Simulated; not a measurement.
Runs of the program on CaNi3. The structure is trigonal, space group R-3m (No. 166). Conventional cell: a = 4.977 Å, b = 4.977 Å, c = 23.991 Å, α = 90.00°, β = 90.00°, γ = 120.00°. Around Ni (site symmetry -3m) lie 6 Ni at 2.50 Å. Around Ni (site symmetry 3m) lie 6 Ni at 2.41 to 2.43 Å. Ni (site symmetry m) is surrounded by 7 Ni at 2.41 to 2.50 Å. Ca (site symmetry -3m) is surrounded by 18 Ni at 2.87 to 3.16 Å. Ca (site symmetry 3m) is surrounded by 12 Ni at 2.87 to 3.05 Å and 3 Ca at 3.14 Å. The cell is a database's computed one.

| task | level | cell | cutoff (eV) | points for each segment of the path | gap on the mesh (eV) | pressure (GPa) | moment (μB) | relaxed volume (Å³/atom) | largest force (eV/Å) |
| --- | --- | --- | --- | --- | --- | --- | --- | --- | --- |
| band structure | r2SCAN | as given | 500 | 10 | none | -1.1 | 3.34 | - | 0.14 |
| band structure | LDA | as given | 420 | 10 | none | -8.5 | 1.88 | - | 0.13 |
| relaxation of cell and atoms | BLYP+D3(BJ) | relaxed | 420 | - | - | 0.0 | 1.99 | 13.79 | - |
| relaxation of cell and atoms | BLYP | relaxed | 420 | - | none | 0.0 | (d) | (c) | - |
| band structure | BLYP | as given | 420 | 10 | none | 7.5 | 2.16 | - | (b) |
| relaxation of cell and atoms | LDA | relaxed | 420 | - | - | 0.0 | 1.45 | 13.30 | 0.01 |
| relaxation of cell and atoms | PBEsol | relaxed | 420 | - | - | 0.0 | 2.16 | (a) | - |
| relaxation of cell and atoms | PBEsol+D3(BJ) | relaxed | 420 | - | - | 0.0 | 1.95 | 13.34 | 0.01 |

Alike in all rows: potentials or basis built-in PAW; spin collinear, ferromagnetic start; k mesh 6 × 6 × 6; smearing fermi-dirac 0.05 eV.

**Question.** Fill in the values left out.

**Answer.** (a) 13.88; (b) 0.12; (c) 15.28; (d) 2.37.

Caveats: the PAW data sets come from PBE, with cores solved anew for the run's functional, which leaves a small shift of forces and pressure; the plane-wave basis is chosen anew once the cell has moved, so the energies of steps on either side of that aren't comparable (some runs); the potentials were made for another functional, which shifts forces and pressure (some runs); the magnetic or orbital state may not be the lowest (some runs).

A k mesh can miss the band edges.

A gap of «none» marks a metal or a gap under the smearing width.

Not every run made on this cell is shown here.

Timing: 8 timed runs behind this (inputs of 12 atoms) needed 2.8 to 12 min of wall time each (median 4.6 min), on 4 threads of Intel Xeon at 2.5 GHz (Skylake/Cascade Lake). Among them: BLYP band structure, 2.8 min; LDA band structure, 3.4 min; BLYP+D3(BJ) cell relaxation, 4.5 min; PBEsol+D3(BJ) cell relaxation, 4.7 min; LDA cell relaxation, 6.4 min; BLYP cell relaxation, 12 min. Launch command: `dft run input.yaml --threads 4 --pin off --max-ram 11264MiB --backend cpu --events-out ev --progress --plain --runs-dir out`. This isn't a like-for-like benchmark. The hosts were shared with other jobs. The program was a development build.
